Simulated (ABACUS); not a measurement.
# GaP (F-43m) in ABACUS: a series of runs

One crystal, GaP, is run at these levels: PBE; tasks: single point.

Program: ABACUS 3.10.1. These are calculated values, not measurements. Logs are shortened: lines on timing, memory, paths and dates and some standing lists are left out, and cuts for length are marked.

**What was measured.**

From “Stacking defects in GaP nanowires: Electronic structure and optical properties”, 2018, arxiv:1810.01194, for a bulk crystal of GaP at 10 K: band gap 2.34 eV (indirect).

The results are compared with them further down.

## 1. The crystal as given

It takes space group F-43m (No. 216, cubic). The conventional cell has a = 5.451 Å, b = 5.451 Å, c = 5.451 Å, α = 90.00°, β = 90.00°, γ = 90.00°. Around Ga (site symmetry -43m) lie 4 P at 2.36 Å. P (site symmetry -43m) has 4 Ga at 2.36 Å as nearest neighbours.

## 2. Single point, PBE

The input, INPUT:

```
INPUT_PARAMETERS
suffix              GaP
calculation         scf
basis_type          lcao
pseudo_dir          ./
orbital_dir         ./
symmetry            1
dft_functional      pbe
ecutwfc             100
pseudo_rcut         10
nspin               1
nbands              13
ks_solver           genelpa
smearing_method     fd
smearing_sigma      0.00367493
scf_thr             1e-07
scf_nmax            100
mixing_type         broyden
mixing_beta         0.7
cal_force           1
cal_stress          1
out_mul             1
out_chg             1
out_pot             2
out_elf             1
```

The input, STRU:

```
ATOMIC_SPECIES
Ga 69.7230 Ga.upf
P 30.9738 P.upf

NUMERICAL_ORBITAL
Ga_confined-atom_8au_2s2p2d.orb
P_confined-atom_7au_2s2p1d.orb

LATTICE_CONSTANT
1.8897261246

LATTICE_VECTORS
0.0000000000 2.7252500000 2.7252500000
2.7252500000 0.0000000000 2.7252500000
2.7252500000 2.7252500000 0.0000000000

ATOMIC_POSITIONS
Direct

Ga
0.0
1
0.0000000000 0.0000000000 0.0000000000 1 1 1

P
0.0
1
0.7500000000 0.7500000000 0.7500000000 1 1 1
```

The input, KPT:

```
K_POINTS
0
Gamma
8 8 8 0 0 0
```

Potentials or basis: PseudoDojo NC SR 0.4.1 PBE standard, DZP LCAO (the cutoffs set its grid).

Started as:

```bash
OMP_NUM_THREADS=1 mpirun -np 4 abacus > log
```

running log:

```text
ABACUS v3.10.1

               Atomic-orbital Based Ab-initio Computation at UStc

 ------------------------------------------------------------------------------------

 READING GENERAL INFORMATION
                           global_out_dir = OUT.GaP/
                           global_in_card = INPUT
                               pseudo_dir = ./
                              orbital_dir = ./
                                    DSIZE = 4
                                    GSIZE = 1
[... 5 lines left out ...]

 READING ATOM TYPE 1
                               atom label = Ga
                      L=0, number of zeta = 2
                      L=1, number of zeta = 2
                      L=2, number of zeta = 2
             number of atom for this type = 1

 READING ATOM TYPE 2
                               atom label = P
                      L=0, number of zeta = 2
                      L=1, number of zeta = 2
                      L=2, number of zeta = 1
             number of atom for this type = 1

                        TOTAL ATOM NUMBER = 2
DIRECT COORDINATES
    atom                   x                   y                   z     mag                  vx                  vy                  vz
taud_Ga1            0.0000000000        0.0000000000        0.0000000000  0.0000        0.0000000000        0.0000000000        0.0000000000
taud_P1            0.7500000000        0.7500000000        0.7500000000  0.0000        0.0000000000        0.0000000000        0.0000000000

                          Volume (Bohr^3) = 273.178
                             Volume (A^3) = 40.4807

 Lattice vectors: (Cartesian coordinate: in unit of a_0)
                   +0            +2.72525            +2.72525
             +2.72525                  +0            +2.72525
             +2.72525            +2.72525                  +0
 Reciprocal vectors: (Cartesian coordinate: in unit of 2 pi/a_0)
            -0.183469           +0.183469           +0.183469
            +0.183469           -0.183469           +0.183469
            +0.183469           +0.183469           -0.183469
 The esolver type has been set to : ksdft_lcao

                PAO radial cut off (Bohr) = 10

 Read in pseudopotential file is Ga.upf
                     pseudopotential type = NC
          exchange-correlation functional = PBE
                 nonlocal core correction = 1
                        valence electrons = 13
                                     lmax = 2
                           number of zeta = 3
                     number of projectors = 6
                           L of projector = 0
[... 5 lines left out ...]
                PAO radial cut off (Bohr) = 10

 Read in pseudopotential file is P.upf
                     pseudopotential type = NC
          exchange-correlation functional = PBE
                 nonlocal core correction = 1
                        valence electrons = 5
                                     lmax = 2
                           number of zeta = 2
                     number of projectors = 6
                           L of projector = 0
                           L of projector = 0
                           L of projector = 1
                           L of projector = 1
                           L of projector = 2
                           L of projector = 2
     initial pseudo atomic orbital number = 13

 SETUP THE ELECTRONS NUMBER
            electron number of element Ga = 13
      total electron number of element Ga = 13
             electron number of element P = 5
       total electron number of element P = 5
            AUTOSET number of electrons:  = 18
                           occupied bands = 9
                                   NLOCAL = 31
                                   NBANDS = 13
                                   NBANDS = 13
                                   NLOCAL = 31

%%%%%%%%%%%%%%%%%%%%%%%%%%%%%%%%%%%%%%%%%%%%%%%%%%%%%%%%%%%%%%%%%%%%%%%%%%%%%%%%%%%%%%%%%%%%%%%%%%%%%%%%%%
 Warning: the number of valence electrons in pseudopotential > 3 for Ga: [Ar] 3d10 4s2 4p1
 Pseudopotentials with additional electrons can yield (more) accurate outcomes, but may be less efficient.
 If you're confident that your chosen pseudopotential is appropriate, you can safely ignore this warning.
%%%%%%%%%%%%%%%%%%%%%%%%%%%%%%%%%%%%%%%%%%%%%%%%%%%%%%%%%%%%%%%%%%%%%%%%%%%%%%%%%%%%%%%%%%%%%%%%%%%%%%%%%%

 SETUP THE PLANE WAVE BASIS
 energy cutoff for charge/potential (unit:Ry) = 400
            fft grid for charge/potential = [ 48, 48, 48 ]
                        fft grid division = [ 4, 4, 4 ]
        big fft grid for charge/potential = [ 12, 12, 12 ]
                                     nbxx = 432
[... 88 lines left out ...]
     IBZ    DIRECT_X    DIRECT_Y    DIRECT_Z  WEIGHT  ibz2bz
       1  0.00000000  0.00000000  0.00000000  0.0020       0
       2  0.12500000  0.12500000  0.12500000  0.0156       1
       3  0.25000000  0.25000000  0.25000000  0.0156       2
       4  0.37500000  0.37500000  0.37500000  0.0156       3
       5  0.50000000  0.50000000  0.50000000  0.0078       4
       6  0.12500000  0.12500000  0.00000000  0.0117       9
[... 21 lines left out ...]
      28 -0.12500000  0.50000000  0.37500000  0.0234     101
      29  0.50000000  0.25000000 -0.25000000  0.0117     166

                               nkstot now = 29
[... K-POINTS DIRECT COORDINATES: 29 rows ...]

           k-point number in this process = 29
       minimum distributed K point number = 29
[... stars of the k points ...]

[... K-POINTS CARTESIAN COORDINATES: 29 rows ...]

[... K-POINTS DIRECT COORDINATES: 29 rows ...]

 SETUP PLANE WAVES FOR WAVE FUNCTIONS
     energy cutoff for wavefunc (unit:Ry) = 100
              fft grid for wave functions = [ 48, 48, 48 ]
                    number of plane waves = 5961
                         number of sticks = 433

 PARALLEL PW FOR WAVE FUNCTIONS
     PROC   COLUMNS(POT)             PW
        1            109           1492
        2            108           1489
        3            108           1489
        4            108           1491
 --------------- sum -------------------
        4            433           5961

 SET NONLOCAL PSEUDOPOTENTIAL PROJECTORS
 SET NONLOCAL PSEUDOPOTENTIAL PROJECTORS
 max number of nonlocal projetors among all species is 6

 -------------------------------------------
 SELF-CONSISTENT
 -------------------------------------------

 SETUP SEARCHING RADIUS FOR PROGRAM TO SEARCH ADJACENT ATOMS
                  longest orb rcut (Bohr) = 8
   longest nonlocal projector rcut (Bohr) = 1.94
                     search radius (Bohr) = 19.9
              searching radius is (Bohr)) = 19.9
         searching radius unit is (Bohr)) = 1.89
                         PeriodicBoundary = 1
                        Radius(unit:lat0) = 10.5
                                   glayer = [ 5, 5, 5 ]
                             glayer_minus = [ 4, 4, 4 ]

Find the coordinate range of the input atom(unit:lat0).
                                  min_tau = [ -21.8, -21.8, -21.8 ]
                                  max_tau = [ 25.9, 25.9, 25.9 ]
                                BoxNumber = [ 9, 9, 9 ]

 SETUP EXTENDED REAL SPACE GRID FOR GRID INTEGRATION
                          real space grid = [ 48, 48, 48 ]
                 big cell numbers in grid = [ 12, 12, 12 ]
             meshcell numbers in big cell = [ 4, 4, 4 ]
                        extended fft grid = [ 17, 17, 17 ]
                dimension of extened grid = [ 47, 47, 47 ]
                            UnitCellTotal = 125
              Atom number in sub-FFT-grid = 2
    Local orbitals number in sub-FFT-grid = 31
                                ParaV.nnr = 18838
                                 init_chg = atomic

 LCAO ALGORITHM --------------- ION=   1  ELEC=   1--------------------------------

 Density error is 0.0647708403274
----------------------------------------------------------
     Energy           Rydberg                 eV
----------------------------------------------------------
 E_KohnSham     -166.8285903184      -2269.8194176374
 E_Harris       -167.8898140048      -2284.2581066256
 E_Fermi        0.5913993396         8.0464008121
----------------------------------------------------------
[... 80 lines left out ...]
 Density error is 1.95019939794e-08
----------------------------------------------------------
     Energy           Rydberg                 eV
----------------------------------------------------------
 E_KohnSham     -166.8430111880      -2270.0156236350
 E_KS(sigma->0) -166.8430111879      -2270.0156236337
 E_Harris       -166.8430109887      -2270.0156209234
 E_band         -3.6687325831        -49.9156675678
 E_one_elec     -76.5132467385       -1041.0161281242
 E_Hartree      52.1640368615        709.7281319978
 E_xc           -46.0161774227       -626.0822131270
 E_Ewald        -96.4776238881       -1312.6454143790
 E_entropy(-TS) -0.0000000002        -0.0000000025
 E_descf        0.0000000000         0.0000000000
 E_exx          0.0000000000         0.0000000000
 E_Fermi        0.6189256513         8.4209154967
----------------------------------------------------------

 charge density convergence is achieved
 final etot is -2270.0156236 eV
 EFERMI = 8.4209154967 eV
The vacuum level is 9.8077661748 eV

 STATE ENERGY(eV) AND OCCUPATIONS    NSPIN == 1
 1/29 kpoint (Cartesian) = 0.0000 0.0000 0.0000 (1158 pws)
       1       -7.03340     0.00390625
       2       -7.03340     0.00390625
       3       -7.03340     0.00390625
       4       -6.93381     0.00390625
       5       -6.93381     0.00390625
       6       -4.83234     0.00390625
       7        7.61858     0.00390625
       8        7.61858     0.00390625
       9        7.61858     0.00390625
      10        9.63435    1.12724e-13
      11        11.5084    5.94646e-30
      12        11.5084    5.94646e-30
      13        11.5084    5.94646e-30
[... 61 lines left out ...]
 6/29 kpoint (Cartesian) = 0.0000 0.0000 0.045867 (1158 pws)
       1       -7.05423      0.0234375
       2       -7.02419      0.0234375
       3       -7.02419      0.0234375
       4       -6.93786      0.0234375
       5       -6.93037      0.0234375
       6       -4.57802      0.0234375
       7        6.07092      0.0234375
       8        6.97002      0.0234375
       9        6.97002      0.0234375
      10        10.6592    8.48858e-22
      11        11.2805    3.40573e-27
      12        12.4719    1.52567e-37
      13        12.4719    1.52567e-37

[... levels at 23 further k points ...]

 correction force for each atom along direction 1 is 0.0108116
 correction force for each atom along direction 2 is -0.000133669
 correction force for each atom along direction 3 is -0.00176031
------------------------------------------------------------------------------------------
 TOTAL-FORCE (eV/Angstrom)
------------------------------------------------------------------------------------------
                       Ga1         0.0000000000         0.0000000000         0.0000000000
                        P1         0.0000000000         0.0000000000         0.0000000000
------------------------------------------------------------------------------------------

----------------------------------------------------------------
 TOTAL-STRESS (KBAR)
----------------------------------------------------------------
        39.9219195302         0.0000000000         0.0000000000
         0.0000000000        39.9219195302         0.0000000000
        -0.0000000000         0.0000000000        39.9219195302
----------------------------------------------------------------
 TOTAL-PRESSURE: 39.921920 KBAR

 --------------------------------------------
 !FINAL_ETOT_IS -2270.0156236349544088 eV
 --------------------------------------------
```

Run time: 6.2 s. Hardware: 4 MPI ranks of Intel Xeon Platinum 8259CL at 2.50GHz (Skylake/Cascade Lake), shared host; peak memory 0.4 GiB.

What came out:

```
Free energy            : -2270.0156 eV
Pressure               : 4.0 GPa
Band gap on the k mesh : 1.66 eV, indirect (least direct gap 2.02 eV)
Mulliken charges       : Ga -0.24; P +0.24 e
```

Caveat: the atomic orbitals were generated for these runs and aren't a published set; Mulliken charges move with the basis; the basis of atomic orbitals isn't converged, which shifts pressures, moduli and gaps.

## 3. Single point, PBE (atoms moved at random, drawn with an rms of 0.05 Å)

INPUT: that of step 2 with these lines changed.

```diff
@@ -22,4 +22 @@
 out_mul             1
-out_chg             1
-out_pot             2
-out_elf             1
```

STRU: that of step 2 with these lines changed.

```diff
@@ -22,3 +22,3 @@
 1
-0.0000000000 0.0000000000 0.0000000000 1 1 1
+-0.0013860000 -0.0157230000 0.0174070000 1 1 1
 
@@ -27,2 +27,2 @@
 1
-0.7500000000 0.7500000000 0.7500000000 1 1 1
+0.7476240000 0.7471280000 0.7528140000 1 1 1
```

KPT is that of step 2.

Potentials or basis: PseudoDojo NC SR 0.4.1 PBE standard, DZP LCAO (the cutoffs set its grid).

Started as:

```bash
OMP_NUM_THREADS=1 mpirun -np 4 abacus > log
```

It took 8.5 s on 4 MPI ranks of Intel Xeon Platinum 8259CL at 2.50GHz (Skylake/Cascade Lake), shared host; peak memory 0.48 GiB.

Results (log left out):

```
Free energy            : -2269.9995 eV
Pressure               : 4.1 GPa
Largest force          : 0.609 eV/Å
Band gap on the k mesh : 1.46 eV, indirect (least direct gap 1.86 eV)
Mulliken charges       : Ga -0.24; P +0.24 e
```

Forces on the atoms (eV/Å):
```
Ga  -0.100 -0.476  0.366
P    0.100  0.476 -0.366
```

Stress tensor (GPa, compression positive):
```
 4.15  1.21 -1.57
 1.21  4.06 -0.31
-1.57 -0.31  4.10
```

Levels at points of the mesh, in eV from the valence-band top:
```tsv
k point	band 6	band 7	band 8	band 9	band 10	band 11	band 12	band 13
(0.00, 0.00, 0.00)	-12.61	-0.34	-0.14	0.00	1.86	3.66	3.72	3.84
(0.50, 0.00, 0.00)	-10.59	-6.82	-1.43	-1.13	1.56	4.37	4.77	9.05
(0.00, 0.50, 0.00)	-10.65	-6.65	-1.40	-1.20	1.47	4.37	4.63	8.96
(0.50, 0.50, 0.00)	-9.69	-6.93	-2.89	-2.80	1.48	1.75	10.46	10.53
(0.00, 0.00, 0.50)	-10.54	-6.99	-1.34	-1.19	1.64	4.54	4.74	9.16
(0.50, 0.00, 0.50)	-9.69	-6.93	-2.91	-2.79	1.46	1.77	10.44	10.54
(0.00, 0.50, 0.50)	-9.69	-6.94	-2.85	-2.84	1.51	1.72	10.49	10.51
(0.50, 0.50, 0.50)	-10.61	-6.77	-1.43	-1.14	1.53	4.36	4.75	9.03
```

Caveat: the atomic orbitals were generated for these runs and aren't a published set; Mulliken charges move with the basis; the basis of atomic orbitals isn't converged, which shifts pressures, moduli and gaps.

## 4. Single point, PBE

INPUT is that of step 3.

The input, STRU:

```
ATOMIC_SPECIES
Ga 69.7230 Ga.upf
P 30.9738 P.upf

NUMERICAL_ORBITAL
Ga_confined-atom_8au_3s3p3d1f.orb
P_confined-atom_7au_3s3p2d1f.orb

LATTICE_CONSTANT
1.8897261246

LATTICE_VECTORS
0.0000000000 2.7252500000 2.7252500000
2.7252500000 0.0000000000 2.7252500000
2.7252500000 2.7252500000 0.0000000000

ATOMIC_POSITIONS
Direct

Ga
0.0
1
0.0000000000 0.0000000000 0.0000000000 1 1 1

P
0.0
1
0.7500000000 0.7500000000 0.7500000000 1 1 1
```

KPT is that of step 3.

Potentials or basis: PseudoDojo NC SR 0.4.1 PBE standard, TZDP LCAO (the cutoffs set its grid).

Started as:

```bash
OMP_NUM_THREADS=1 mpirun -np 4 abacus > log
```

It took 12 s on 4 MPI ranks of Intel Xeon Platinum 8259CL at 2.50GHz (Skylake/Cascade Lake), shared host; peak memory 0.56 GiB.

It converged, with:

```yaml
Free_energy: -2270.1523 eV
Pressure: 3.0 GPa
Band_gap_on_the_k_mesh: 1.65 eV, indirect (least direct gap 1.91 eV)
Mulliken_charges: Ga -0.32; P +0.32 e
```

Levels at points of the mesh, in eV from the valence-band top:
| k point | band 5 | band 6 | band 7 | band 8 | band 9 | band 10 | band 11 | band 12 | band 13 |
| --- | --- | --- | --- | --- | --- | --- | --- | --- | --- |
| (0.00, 0.00, 0.00) | -14.49 | -12.46 | 0.00 | 0.00 | 0.00 | 1.91 | 3.89 | 3.89 | 3.89 |
| (0.50, 0.50, 0.50) | -14.48 | -10.44 | -6.64 | -1.12 | -1.12 | 1.67 | 4.72 | 4.72 | 8.34 |
| (0.50, 0.50, 0.00) | -14.47 | -9.54 | -6.76 | -2.69 | -2.69 | 1.67 | 1.83 | 10.59 | 10.59 |

Caveat: the atomic orbitals were generated for these runs and aren't a published set; Mulliken charges move with the basis; the basis of atomic orbitals isn't converged, which shifts pressures, moduli and gaps.

## 5. Summary

| potentials or basis | cell | gap on the mesh (eV) | pressure (GPa) |
| --- | --- | --- | --- |
| PseudoDojo NC SR 0.4.1 PBE standard, DZP LCAO (the cutoffs set its grid) | as given | 1.66 | 4.0 |
| PseudoDojo NC SR 0.4.1 PBE standard, DZP LCAO (the cutoffs set its grid) | atoms moved at random, drawn with an rms of 0.05 Å | 1.46 | 4.1 |
| PseudoDojo NC SR 0.4.1 PBE standard, TZDP LCAO (the cutoffs set its grid) | as given | 1.65 | 3.0 |

Alike in all rows: task single point; level PBE; no spin polarisation; k mesh 8 × 8 × 8; cutoff (eV) 1361; smearing fermi-dirac 0.05 eV.

Caveats: the atomic orbitals were generated for these runs and aren't a published set; the basis of atomic orbitals isn't converged, which shifts pressures, moduli and gaps.

Total energies depend on the potentials used, so only differences within one code and one set of settings carry meaning.

## 6. Against experiment

Step 2. Against the measured gap of GaP, 2.34 eV (indirect; 10 K; quoted in “Stacking defects in GaP nanowires: Electronic structure and optical properties”, 2018, arxiv:1810.01194), the calculated 1.66 eV is off by -0.68 eV. Spin-orbit coupling on Ga is left out. The value is that of PBE in an atomic basis (PseudoDojo NC SR 0.4.1 PBE standard, DZP LCAO (the cutoffs set its grid)), whose error adds to the functional's, on a finite k mesh, which can miss the band edges, without temperature or zero-point motion. Semilocal functionals fall short of measured gaps as a rule.

Step 4. Measured gap of GaP: 2.34 eV (indirect; 10 K; quoted in “Stacking defects in GaP nanowires: Electronic structure and optical properties”, 2018, arxiv:1810.01194). This calculation gives 1.65 eV (-0.69 eV). Spin-orbit coupling on Ga is left out. The value is that of PBE in an atomic basis (PseudoDojo NC SR 0.4.1 PBE standard, TZDP LCAO (the cutoffs set its grid)), whose error adds to the functional's, on a finite k mesh, which can miss the band edges, without temperature or zero-point motion. Semilocal functionals fall short of measured gaps as a rule.
